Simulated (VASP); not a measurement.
# AlCu3 (Fm-3m) in VASP: notebook

The runs below take AlCu3 through single point, with PBE.

All numbers are computed with VASP 6.6.1; they aren't measurements. Logs are shortened: lines on timing, memory, paths and dates and some standing lists are left out, and cuts for length are marked.

**1. The crystal as given**

Symmetry: Fm-3m, No. 225, cubic system. The conventional cell has a = 5.776 Å, b = 5.776 Å, c = 5.776 Å, α = 90.00°, β = 90.00°, γ = 90.00°. Cu (site symmetry -43m) is surrounded by 4 Al at 2.50 Å and 4 Cu at 2.50 Å. Cu (site symmetry m-3m) has 8 Cu at 2.50 Å as nearest neighbours. Al (site symmetry m-3m) has 8 Cu at 2.50 Å as nearest neighbours.

The cell comes from a database or a generator and needn't be the stable form of this composition.

**2. Single point, PBE**

File INCAR:

```
  PREC = Low
  ENCUT = 550
  EDIFF = 1E-6
  ISMEAR = 0
  SIGMA = 0.1
  LREAL = F
  LASPH = T
  NELM = 100
  ALGO = Normal
  ISIF = 2
  LWAVE = F
  LCHARG = F
  GGA = PE
  NBANDS = 26
  ADDGRID = F
```

File KPOINTS:

```
Automatic mesh
0
Gamma
  7 7 7
```

File POSCAR:

```
AlCu3
1.0
    0.0000000000      2.8880109880      2.8880109880
    2.8880109880      0.0000000000      2.8880109880
    2.8880109880      2.8880109880      0.0000000000
Cu Al
3 1
Direct
    0.7500000000      0.7500000000      0.7500000000
    0.2500000000      0.2500000000      0.2500000000
    0.5000000000      0.5000000000      0.5000000000
    0.0000000000      0.0000000000      0.0000000000
```

Potentials or basis: VASP PAW PBE potentials, release 64 (Cu, Al).

The run is started by

```sh
> cat potpaw_PBE.64/Cu/POTCAR potpaw_PBE.64/Al/POTCAR > POTCAR
> mpirun -np 1 vasp_std > vasp.out
```

OUTCAR:

```text
PREC = Low
   ENCUT = 550
   EDIFF = 1E-6
   ISMEAR = 0
   LREAL = F
   LASPH = T
   NELM = 100
   ISIF = 2
   GGA = PE

 Found     20 irreducible k-points:

 Following reciprocal coordinates:
            Coordinates               Weight
  0.000000  0.000000  0.000000      1.000000
  0.142857  0.000000  0.000000      8.000000
  0.285714  0.000000  0.000000      8.000000
  0.428571  0.000000  0.000000      8.000000
  0.142857  0.142857  0.000000      6.000000
  0.285714  0.142857  0.000000     24.000000
   k-points           NKPTS =     20   k-points in BZ     NKDIM =     20   number of bands    NBANDS=     26
   number of dos      NEDOS =    301   number of ions     NIONS =      4
   total plane-waves  NPLWV =  13824
   dimension x,y,z NGX =    24 NGY =   24 NGZ =   24
   dimension x,y,z NGXF=    24 NGYF=   24 NGZF=   24
   ions per type =               3   1
   NGX,Y,Z   is equivalent  to a cutoff of   9.77,  9.77,  9.77 a.u.
   NGXF,Y,Z  is equivalent  to a cutoff of   9.77,  9.77,  9.77 a.u.
 SYSTEM =  unknown system
   PREC   = low       normal or accurate (medium, high low for compatibility)
   ISTART =      0    job   : 0-new  1-cont  2-samecut
   ICHARG =      2    charge: 1-file 2-atom 10-const
   ISPIN  =      1    spin polarized calculation?
   LNONCOLLINEAR =      F non collinear calculations
   LSORBIT =      F    spin-orbit coupling
   LASPH  =      T    aspherical Exc in radial PAW
   ENCUT  =  550.0 eV  40.42 Ry    6.36 a.u.   7.81  7.81  7.81*2*pi/ulx,y,z
   NELM   =    100;   NELMIN=  2; NELMDL= -5     # of ELM steps
   EDIFF  = 0.1E-05   stopping-criterion for ELM
   LREAL  =      F    real-space projection
   EDIFFG = 0.1E-04   stopping-criterion for IOM
   NSW    =      0    number of steps for IOM
   IBRION =     -1    ionic relax: 0-MD 1-quasi-New 2-CG
   NFREE  =      0    steps in history (QN), initial steepest desc. (CG)
   ISIF   =      2    stress and relaxation
   ISYM   =      2    0-nonsym 1-usesym 2-fastsym
   POTIM  = 0.5000    time-step for ionic-motion
   TEBEG  =    0.0;   TEEND  =   0.0 temperature during run
   PSTRESS=    0.0 pullay stress
   NELECT =      36.0000    total number of electrons
   NUPDOWN=      -1.0000    fix difference up-down
   EMIN   =  10.00;   EMAX   =-10.00  energy-range for DOS
   EFERMI =   0.00;   METHOD = LEGACY
   ISMEAR =     0;   SIGMA  =   0.10  broadening in eV -4-tet -1-fermi 0-gaus
   EFERMI_NEDOS =   21; number of points for ismear=-14 and -15
   IALGO  =     38    algorithm
   IMIX   =      4    mixing-type and parameters
     AMIX     =   0.40;   BMIX     =  1.00
     AMIX_MAG =   1.60;   BMIX_MAG =  1.00
  volume/ion in A,a.u.               =      12.04        81.28
  Fermi-wavevector in a.u.,A,eV,Ry     =   1.485594  2.807366 30.027919  2.206990
  Thomas-Fermi vector in A             =   2.598986
   LORBIT       =      0    0 simple, 1 ext, 2 COOP (PROOUT), +10 PAW based schemes
   GGA     = PE    functional components
   LHFCALC =     F    Hartree Fock is set to
   AEXX    =    0.0000 exact exchange contribution
   IVDW    =     0    specifies the selected vdW correction
   LEPSILON=     F    determine dielectric tensor
   LRPA    =     F    only Hartree local field effects (RPA)
 non-spin polarized calculation
 Gauss-broadening in eV      SIGMA  =   0.10
  energy-cutoff  :      550.00
  volume of cell :       48.18
 maximum number of plane-waves:      1420
   NGX = 15   NGY = 15   NGZ = 15

 number of electron      35.9994355 magnetization

 Free energy of the ion-electron system (eV)
  ---------------------------------------------------
  ext. energy  EPLUGINS =         0.00000000
  ---------------------------------------------------
  free energy    TOTEN  =       -15.58516235 eV

  energy without entropy =      -15.58257466  energy(sigma->0) =      -15.58386850

 E-fermi :   8.7998     XC(G=0): -12.3245

 val. band max:        8.5713149638   @ k =   0.2857   0.2857   0.0000
 cond. band min:       8.8698813116   @ k =  -0.2857   0.1429   0.0000
 fundamental gap:      0.2985663478
 Fermi energy:         8.7998097559

 k-point     1 :       0.0000    0.0000    0.0000
  band No.  band energies     occupation
      1      -1.9190      2.00000
      2       3.9709      2.00000
      3       3.9709      2.00000
      4       4.0569      2.00000
      5       4.0569      2.00000
      6       4.0569      2.00000
[... 18 lines left out ...]
     25      15.5525      0.00000
     26      15.5527      0.00000

 k-point     2 :       0.1429    0.0000    0.0000
  band No.  band energies     occupation
      1      -1.6368      2.00000
      2       3.9315      2.00000
      3       3.9315      2.00000
      4       3.9437      2.00000
      5       4.2159      2.00000
      6       4.2159      2.00000
[... 18 lines left out ...]
     25      15.0566      0.00000
     26      15.6469      0.00000

 k-point     3 :       0.2857    0.0000    0.0000
  band No.  band energies     occupation
      1      -0.8097      2.00000
      2       3.4673      2.00000
      3       3.9849      2.00000
      4       3.9850      2.00000
      5       4.4503      2.00000
      6       4.4504      2.00000
[... 18 lines left out ...]
     25      16.3314      0.00000
     26      17.3224      0.00000

 k-point     4 :       0.4286    0.0000    0.0000
  band No.  band energies     occupation
      1       0.4794      2.00000
      2       2.1492      2.00000
      3       4.0858      2.00000
      4       4.0860      2.00000
      5       4.5435      2.00000
      6       4.5880      2.00000
[... 18 lines left out ...]
     25      18.4434      0.00000
     26      19.7987      0.00000

 k-point     5 :       0.1429    0.1429    0.0000
  band No.  band energies     occupation
      1      -1.5432      2.00000
      2       3.6930      2.00000
      3       4.0771      2.00000
      4       4.1675      2.00000
      5       4.1675      2.00000
      6       4.1782      2.00000
[... 18 lines left out ...]
     25      16.7575      0.00000
     26      16.7577      0.00000

 k-point     6 :       0.2857    0.1429    0.0000
  band No.  band energies     occupation
      1      -0.8998      2.00000
      2       3.4672      2.00000
      3       4.0837      2.00000
      4       4.1429      2.00000
      5       4.3686      2.00000
      6       4.4125      2.00000
[... 18 lines left out ...]
     25      17.5987      0.00000
     26      17.9997      0.00000

 [... further k-points ...]
[... 5 lines left out ...]
  --------------------------------------------------------------------------------------
  -------------------------------------------------------------------------------------
  Total        1.8421238      1.8421238      1.8421238      0.0000000     -0.0000000     -0.0000000
  in kB       61.2636511     61.2636511     61.2636511      0.0000000     -0.0000000     -0.0000000
  external PRESSURE =      61.2636511 kB  Pullay stress =       0.0000000 kB

 VOLUME and BASIS-vectors are now :
 -----------------------------------------------------------------------------
  energy-cutoff  :      550.00
  volume of cell :       48.18
      direct lattice vectors                 reciprocal lattice vectors
     0.000000000  2.888010988  2.888010988    -0.173129535  0.173129535  0.173129535
     2.888010988  0.000000000  2.888010988     0.173129535 -0.173129535  0.173129535
     2.888010988  2.888010988  0.000000000     0.173129535  0.173129535 -0.173129535

 POSITION                                       TOTAL-FORCE (eV/Angst)
 -----------------------------------------------------------------------------------
      4.33202      4.33202      4.33202         0.000000      0.000000      0.000000
      1.44401      1.44401      1.44401        -0.000000     -0.000000     -0.000000
      2.88801      2.88801      2.88801        -0.000000     -0.000000     -0.000000
      0.00000      0.00000      0.00000        -0.000000     -0.000000     -0.000000
 -----------------------------------------------------------------------------------
    total drift:                                0.000000      0.000000      0.000000

  FREE ENERGIE OF THE ION-ELECTRON SYSTEM (eV)
  ---------------------------------------------------
  free  energy   TOTEN  =       -15.5851623474 eV

  energy  without entropy=      -15.5825746583  energy(sigma->0) =      -15.58386850
```

Run time: 14 s. Hardware: 1 thread of Intel Xeon Platinum 8259CL at 2.50GHz (Skylake/Cascade Lake), shared host; peak memory 0.13 GiB.

The run converged, but some of its settings lie outside the range that counts as converged, so its numbers aren't taken as properties of the crystal.

Results:

- Free energy: -15.5852 eV
- Pressure: 6.1 GPa
- Band gap on the k mesh: none (metal or under the smearing width)

**3. Single point, PBE**

INCAR is that of step 2.

KPOINTS is that of step 2.

File POSCAR:

```
AlCu3
1.0
    0.0000000000      2.8880109880      2.8880109880
    2.8880109880      0.0000000000      2.8880109880
    2.8880109880      2.8880109880      0.0000000000
Cu Al
3 1
Direct
    0.7356810000      0.7300070000      0.7614400000
    0.2731870000      0.2520390000      0.2306780000
    0.5098200000      0.5036970000      0.4975940000
   -0.0032560000      0.0106290000     -0.0174080000
```

Potentials or basis: VASP PAW PBE potentials, release 64 (Cu, Al).

The run is started by

```sh
> cat potpaw_PBE.64/Cu/POTCAR potpaw_PBE.64/Al/POTCAR > POTCAR
> mpirun -np 1 vasp_std > vasp.out
```

Run time: 91 s. Hardware: 1 thread of Intel Xeon Platinum 8259CL at 2.50GHz (Skylake/Cascade Lake), shared host; peak memory 0.26 GiB.

These settings aren't checked as converged: the numbers below hold their error.

Results:

| Quantity | Value |
| --- | --- |
| Free energy | -15.4994 eV |
| Pressure | 7.2 GPa |
| Largest force | 0.936 eV/Å |
| Band gap on the k mesh | none (metal or under the smearing width) |

**4. For comparison**

An earlier run on the cell as given: functional PBEsol; potentials or basis VASP PAW PBE potentials, release 64 (Cu, Al); cutoff 520 eV; k mesh 8 × 8 × 8; occupations fermi-dirac, width 0.05 eV; no spin polarisation.

* Pressure: 0.0 GPa
* Band gap on the k mesh: none (metal or under the smearing width)
